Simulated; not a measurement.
## Equation of state of LaSi3Ir

A database entry relaxed whole under r2SCAN (I4mm):

```xyz
5
Lattice="-2.1442 2.1442 4.9351 2.1442 -2.1442 4.9351 2.1442 2.1442 -4.9351" Properties=species:S:1:pos:R:3 pbc="T T T"
La    0.0000    0.0000   -0.0143
Si    0.0000    2.1442    2.5856
Si    2.1442    0.0000    2.5856
Si    0.0000    0.0000    4.0728
Ir    0.0000    0.0000    6.4589
```

The cell was scaled uniformly, its shape held, and the atoms relaxed at each volume with plane-wave PAW DFT (r2SCAN, 500 eV, 11×11×11 Γ-centred mesh, fermi-dirac occupations of width 0.100 eV; no spin, no spin-orbit coupling). One row is withheld.

| volume (Å³/atom) | energy over the lowest (meV/atom) | pressure (GPa) |
| --- | --- | --- |
| 17.063 | 29.4 | 9.20 |
| 17.426 | 12.5 | 5.78 |
| 17.789 | 3.0 | 2.72 |
| 18.152 | 0.0 | -0.03 |
| 18.515 | ? | ? |
| 18.878 | 11.1 | -4.68 |
| 19.241 | 24.0 | -6.64 |

Question: Fit the pressures of the other rows to the third-order Birch-Murnaghan form.

Answer: With f = [(V₀/V)^(2/3) − 1]/2 and P = 3B₀f(1 + 2f)^(5/2)[1 + 3(B₀′ − 4)f/2], least squares gives V₀ = 18.15 Å³ an atom, B₀ = 130 GPa and B₀′ = 4.5; the rows miss the fit by less than 0.01 GPa. The slope of the energies differs from these pressures by less than 0.05 GPa.

Question: What does the withheld row hold?

Answer: The fit gives -2.48 GPa at 18.515 Å³; the run gave -2.49 GPa and 2.9 meV an atom.

Caveats: the shape of the cell was held, so B₀ is an upper bound where the axes differ in stiffness; 0 K, fixed nuclei; the symmetry was kept, and this need not be the phase that is stable at 0 K; one mesh for all volumes; pressure is positive in compression.

Time and hardware: 8 timed runs behind this (inputs of 5 atoms) needed 57 s to 2 min of wall time each (median 95 s), on 2 threads of AMD EPYC 9R14 (Zen 4). Launch command: `dft run input.yaml --threads 2 --pin off --max-ram 5632MiB --backend cpu --events-out ev --progress --plain --runs-dir out`. The hosts were shared, so the times are rough. The program was a development build.
